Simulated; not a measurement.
Calculated 45Sc NMR of the central transition for Sc4C3

Cell: a Materials Project structure (computed, not necessarily an observed phase).

Space group I-43d (No. 220); a = 7.2144 Å.

| site | Wyckoff | site symmetry | x | y | z |
| --- | --- | --- | --- | --- | --- |
| Sc | 16c | .3. | 0.2006 | 0.7994 | 0.2994 |
| C | 12b | -4.. | 0.7500 | 0.3750 | 0.5000 |

One atom of each set is listed; the run and its k-mesh use a cell of 14 atoms with edges of 6.25, 6.25, 6.25 Å.

Level of theory: DFT, r2SCAN, plane waves and PAW, scalar-relativistic, 500 eV cutoff, Γ-centred 6×6×6 k-points, Fermi–Dirac smearing 0.02 eV.

45Sc has I = 7/2 and Q = -220.0 mb (Pyykkö 2018); at 35.2 T its Larmor frequency is ν₀ = 364.6 MHz. Only the quadrupole interaction is simulated: positions count from each site's isotropic chemical shift, and J coupling is left out, as are shift anisotropy and dipolar coupling, which fast spinning averages.

Simulated pattern of one Sc site (fast magic-angle spinning, Gaussian broadening 0.04 kHz):

offset (kHz), height and a bar:
```
  -1.0601          0 
  -1.0289          1 
  -0.9977          4 #
  -0.9665          5 ##
  -0.9353          5 ##
  -0.9041          5 ##
  -0.8728          5 ##
  -0.8416          6 ##
  -0.8104          6 ##
  -0.7792          6 ##
  -0.7480          6 ##
  -0.7167          6 ##
  -0.6855          8 ##
  -0.6543         36 ###########
  -0.6231         79 ########################
  -0.5919         60 ##################
  -0.5607         46 ##############
  -0.5294         41 ############
  -0.4982         38 ############
  -0.4670         37 ###########
  -0.4358         37 ###########
  -0.4046         36 ###########
  -0.3733         37 ###########
  -0.3421         38 ###########
  -0.3109         40 ############
  -0.2797         43 #############
  -0.2485         48 ##############
  -0.2172         57 #################
  -0.1860         79 ########################
  -0.1548        100 ##############################
  -0.1236         30 #########
  -0.0924          1
```

Problem. Which |C_Q| and η does the pattern imply?

Solution. The pattern spans 0.874 kHz before broadening and its centre of gravity is at -0.408 kHz, which fixes P_Q; the places of the horns and steps fix η. That gives P_Q = 7.63 MHz, |C_Q| = 7.63 MHz and η = 0.00. The sign of C_Q can't be read from the pattern.

An axis of threefold or higher order runs through Sc, so V_zz lies along it and η is zero.

Hardware: 1 thread of Arm Neoverse V2 (aarch64; 32 cores open to the job, memory cap 2.5 GiB, no GPU), a shared host with a load of 0.7 a core. Wall time 52 s, CPU time 52 s, peak memory 0.88 GiB.
